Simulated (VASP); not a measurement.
Input of a VASP 6.6.1 run:

Contents of INCAR:

```
SYSTEM = HfOs
  ALGO = Fast
  EDIFF = 1E-6
  ENCUT = 520
  GGA = PE
  ISIF = 2
  ISMEAR = 1
  LASPH = .True.
  LCHARG = .True.
  LELF = .True.
  LREAL = .False.
  LVHAR = .True.
  LWAVE = .False.
  NBANDS = 16
  NELM = 60
  PREC = Accurate
  SIGMA = 0.0485
```

Contents of KPOINTS:

```
k-points
0
Gamma
  8 8 8
  0 0 0
```

Contents of POSCAR:

```
HfOs
1.0
    3.2667540000      0.0000000000      0.0000000000
    0.0000000000      3.2667540000      0.0000000000
    0.0000000000      0.0000000000      3.2667540000
Os Hf
1 1
Direct
    0.5000000000      0.5000000000      0.5000000000
    0.0000000000      0.0000000000      0.0000000000
```

Potentials or basis: VASP PAW PBE potentials, release 64 (Os, Hf_pv).

Command:

```bash
$ cat potpaw_PBE.64/Os/POTCAR potpaw_PBE.64/Hf_pv/POTCAR > POTCAR
$ mpirun -np 1 vasp_std > vasp.out
```

(1) Predict the band gap on the k mesh.

(2) What does it give for the pressure?

## Answers

(1) none (metal or under the smearing width).

(2) -2.6 GPa.

The PBE single point behind this (2 atoms in its input) took 20 s (wall time) on one MPI rank of Intel Xeon Platinum 8559C (Emerald Rapids). The host was shared, so the time is rough.
